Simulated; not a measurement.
## HgS: single point with PBE

The system is HgS.

```
Hg S
1.0
     0.00000    2.92585    2.92585
     2.92585    0.00000    2.92585
     2.92585    2.92585    0.00000
Hg S
1 1
Direct
  0.00000 0.00000 0.00000
  0.75000 0.75000 0.75000
```

Measurements of this composition are mostly on another form, of space group No. 152.

```json
{
 "Program": "unnamed code",
 "Task": "single point",
 "Functional": "PBE",
 "Potentials or basis": "built-in PAW",
 "Cutoff": "420 eV (not typed: the program's choice for these potentials)",
 "k mesh": "8 × 8 × 8",
 "Occupations": "gaussian, width 0.013 eV",
 "Spin": "no spin polarisation"
}
```

- Pressure: 4.3 GPa
- Band gap on the k mesh: none (metal or under the smearing width)

Levels at points of the mesh, in eV from the Fermi level:
| k point | band 9 | band 10 | band 11 | band 12 | band 13 | band 14 | band 15 | band 16 | band 17 |
| --- | --- | --- | --- | --- | --- | --- | --- | --- | --- |
| (0.00, 0.00, 0.00) | -6.19 | -6.19 | -0.45 | 0.00 | 0.00 | 0.00 | 6.00 | 6.00 | 6.00 |
| (0.00, 0.00, -0.50) | -6.12 | -5.78 | -5.52 | -0.98 | -0.98 | 1.60 | 6.74 | 6.74 | 6.92 |
| (0.00, -0.50, -0.50) | -6.03 | -5.76 | -4.86 | -2.34 | -2.34 | 3.23 | 3.43 | 8.51 | 10.24 |

Wall time 2.7 s on 2 threads of Intel(R) Xeon(R) Processor @ 2.50GHz (Skylake/Cascade Lake), with other jobs on the host, peak memory 0.35 GiB.

The run has no spin-orbit coupling, so splittings on Hg are missing.
